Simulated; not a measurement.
Here is a calculation.

Contents of input.yaml:

```yaml
crystal:
  lattice:
    - [-2.265153, 2.265153, 6.471912]
    - [2.265153, -2.265153, 6.471912]
    - [2.265153, 2.265153, -6.471912]
  atoms:
    - { symbol: Ba, position: [0.0, 0.0, 0.0] }
    - { symbol: Sb, position: [0.363767, 0.363767, 0.0] }
    - { symbol: Sb, position: [0.636233, 0.636233, 0.0] }
    - { symbol: Mn, position: [0.25, 0.75, 0.5] }
    - { symbol: Mn, position: [0.75, 0.25, 0.5] }
hamiltonian:
  xc: pbesol
  pseudopotentials: { kind: paw }
kpoints:
  mp_grid: { grid: [8, 8, 8] }
scf:
  occupations: { method: fermi_dirac, width: 0.05 }
output:
  forces: true
  stress: true
  eigenvalues: true
  write_density: true
  write_potential: true
  elf: true
  volumetric_format: npy
```

Potentials or basis: built-in PAW.

Run with:

```bash
$ dft run input.yaml --threads 2 --pin off --max-ram 5632MiB --backend cpu --events-out ev --progress --plain --runs-dir out
```

Problem. What does it give for the band gap on the k mesh?

Solution. None (metal or under the smearing width).

Problem. Predict the largest force.

Solution. 1.784 eV/Å.

Stress tensor (GPa, compression positive):
```
-12.29   0.00   0.00
  0.00 -12.29   0.00
  0.00   0.00  -9.72
```

Caveat: the PAW data sets come from PBE, with cores solved anew for the run's functional, which leaves a small shift of forces and pressure; forces of over 1 eV/Å show positions far from the minimum, so gaps and moduli don't describe the material at rest. Spin polarisation is off, so any magnetic state and its effect on volume and gap are missing.

**Experimental background.**

From “Structure-Property Relationship in Layered BaMn2Sb2 and Ba2Mn3Sb2O2”, 2019, arxiv:1901.01320, for a bulk crystal of BaMn2Sb2: band gap 0.411 eV (from transport).

Against the measured gap of BaMn2Sb2, 0.411 eV (from transport; “Structure-Property Relationship in Layered BaMn2Sb2 and Ba2Mn3Sb2O2”, 2019, arxiv:1901.01320), the calculated 0.00 eV is off by -0.41 eV. Spin-orbit coupling on Ba, Sb is left out. The value is that of PBEsol on a finite k mesh, which can miss the band edges, without temperature or zero-point motion. Semilocal functionals fall short of measured gaps as a rule. The cell is a database's relaxed one, not the measured one, which moves gaps too.

Cost: the PBEsol single point behind this (5 atoms in its input) needed 19 s of wall time on 2 threads of Arm Neoverse V1, with a peak memory of 0.63 GiB. The host was shared, so the time is rough. The program was a development build.
